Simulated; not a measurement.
Set up this calculation, as the native input.

* Task: single point
* Functional: PBEsol
* Potentials or basis: built-in PAW
* Cutoff: 420 eV (not typed: the program's choice for these potentials)
* k mesh: 9 × 9 × 9
* Occupations: fermi-dirac, width 0.05 eV
* Spin: collinear spin, ferromagnetic start
* Starting moments: [1.0, 0.6, 0.6, 0.0, 0.0] μB

YbCu2Si2:

```
CELL_PARAMETERS angstrom
-2.01830 2.01830 4.90160
2.01830 -2.01830 4.90160
2.01830 2.01830 -4.90160
ATOMIC_POSITIONS crystal
Yb 0.00000 0.00000 0.00000
Cu 0.25000 0.75000 0.50000
Cu 0.75000 0.25000 0.50000
Si 0.38076 0.38076 0.00000
Si 0.61924 0.61924 0.00000
```

The cell comes from a database or a generator and needn't be the stable form of this composition.

These files were run (other wordings do the same):

input.yaml

```yaml
crystal:
  lattice:
    - [-2.018301, 2.018301, 4.901601]
    - [2.018301, -2.018301, 4.901601]
    - [2.018301, 2.018301, -4.901601]
  atoms:
    - { symbol: Yb, position: [0.0, 0.0, 0.0], spin: 1.0 }
    - { symbol: Cu, position: [0.25, 0.75, 0.5], spin: 0.6 }
    - { symbol: Cu, position: [0.75, 0.25, 0.5], spin: 0.6 }
    - { symbol: Si, position: [0.38076, 0.38076, 0.0] }
    - { symbol: Si, position: [0.61924, 0.61924, 0.0] }
hamiltonian:
  xc: pbesol
  pseudopotentials: { kind: paw }
magnetization:
  spin_polarized: true
kpoints:
  mp_grid: { grid: [9, 9, 9] }
scf:
  occupations: { method: fermi_dirac, width: 0.05 }
output:
  forces: true
  stress: true
  eigenvalues: true
```

Potentials or basis: built-in PAW.

Command:

```bash
$ dft run input.yaml --threads 2 --pin off --max-ram 5632MiB --backend cpu --events-out ev --progress --plain --runs-dir out
```

Results of the run:

* Pressure: -5.0 GPa
* Largest force: 0.149 eV/Å
* Band gap on the k mesh: none (metal or under the smearing width)
* Net moment: 0.00 μB per cell
* Absolute moment: 0.00 μB per cell

Caveat: spin-orbit coupling is left out, which moves the levels of the heavy elements; without U or exact exchange the f levels are misplaced, which can close gaps and shift moments and volumes; the PAW data sets come from PBE, with cores solved anew for the run's functional, which leaves a small shift of forces and pressure; the starting moments weren't kept.

Wall time 17 s on 2 threads of Intel(R) Xeon(R) 6975P-C (Granite Rapids) (shared host), peak memory 0.72 GiB.
